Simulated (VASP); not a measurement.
Runs of VASP 6.6.1 on CaFeSO. It takes space group P6_3mc (No. 186, hexagonal). Conventional cell: a = 3.752 Å, b = 3.752 Å, c = 11.349 Å, α = 90.00°, β = 90.00°, γ = 120.00°. Fe (site symmetry 3m) has 1 O at 1.87 Å as nearest neighbours. Around Ca (site symmetry 3m) lie 3 O at 2.30 Å. O (site symmetry 3m) is surrounded by 1 Fe at 1.87 Å. S (site symmetry 3m) has 3 Fe at 2.39 Å as nearest neighbours. 

| level | spin | U | k mesh | gap on the mesh (eV) | moment (μB) | largest force (eV/Å) |
| --- | --- | --- | --- | --- | --- | --- |
| PBEsol+U | collinear, ferromagnetic start | Fe d U = 6 eV | 7 × 7 × 2 | none | 0.00 | 0.77 |
| PBEsol | collinear, ferromagnetic start | - | 7 × 7 × 2 | none | 0.00 | 0.49 |
| PBEsol | off | - | 7 × 7 × 2 | none | - | 1.83 |
| PBEsol+U | collinear, ferromagnetic start | Fe d U = 4 eV | 10 × 10 × 3 | none | 0.00 | (a) |

Alike in all rows: task single point; potentials or basis VASP PAW PBE potentials, release 64 (Fe, Ca_sv, O, S); cell as given; cutoff (eV) 450; smearing gaussian 0.05 eV.

**Question.** Fill in the values left out.

**Answer.** (a) 0.38.

Caveats: the PAW data sets were made with another functional, which shifts forces and pressure a little; semilocal functionals often make such compounds metallic where correlation or magnetic order opens a gap, which also shifts bond lengths (some runs).

A gap of «none» marks a metal or a gap under the smearing width.

Wall time of the runs with 8 atoms in the input: PBEsol single point (2 runs), 21 to 54 s each; PBEsol+U single point (2 runs), 87 to 92 s each. They ran on 4 MPI ranks of Intel Xeon Platinum 8488C (Sapphire Rapids). Launch command: `mpirun -np 4 vasp_std > vasp.out`. Each time covers all that its run computed. The hosts were shared, so the times are rough.
